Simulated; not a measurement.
Simulated. Plane-wave DFT: an element X is put into a periodic supercell of the crystal below and the atoms relax. X is one of the candidates, and is told by the neutral defect's formation energy over the elements (uncorrected), its moments where the run had spin, and its relaxed neighbours, eight at most.

```
cell
1.0
     5.4152    0.0000    0.0000
    -2.7076    4.6897    0.0000
     0.0000    0.0000    2.9914
Lu B Ru
1 2 3
Direct
  0.0000 0.0000 0.0000
  0.3333 0.6667 0.0000
  0.6667 0.3333 0.0000
  0.5000 0.0000 0.5000
  0.5000 0.5000 0.5000
  0.0000 0.5000 0.5000
```

- host atoms in supercell: 18
- functional: PBEsol
- wave cutoff: 420 eV
- k mesh: 4, 4, 4
- k shift: 0.5, 0.5, 0.5 mesh steps
- gaussian smearing: 0.05 eV
- start displacement: 0 angstrom
- electrons started on: no chosen atoms
- candidate elements: F, Ca, Sc, Ti, Cu, In
- found formation energy: 2.425 eV
- found largest move from host sites: 0.085 angstrom

```csv
supercell vector,supercell times a (host cell vectors),supercell times b (host cell vectors),supercell times c (host cell vectors)
A,1,0,1
B,0,1,1
C,-1,-1,1
```

```json
{"change element": "X", "change kind": "on Lu", "change place a (host cell vectors)": "0", "change place b (host cell vectors)": "0", "change place c (host cell vectors)": "1"}
```

| found neighbour element | found neighbour distance (angstrom) |
| --- | --- |
| Lu | 2.962 |
| Lu | 2.962 |
| Ru | 3.056 |
| Ru | 3.056 |
| Ru | 3.056 |
| Ru | 3.056 |
| Ru | 3.056 |
| Ru | 3.056 |

Task: Which element is X?

Result: In.

Caveats: the atoms kept the symmetry of the start, so a distorted state could lie lower; the supercell is small.

Wall times: PBEsol single point (18 atoms), 5.7 s; PBEsol cell relaxation (6 atoms), 11 s; PBEsol relaxation (18 atoms), 21 s. They ran on 8 threads of Arm Neoverse V2. Launch command: `dft run input.yaml --threads 8 --pin off --max-ram 14336MiB --backend cpu --events-out ev --progress --plain --runs-dir out`. This isn't a like-for-like benchmark. The machines were shared, and the program was a development build.
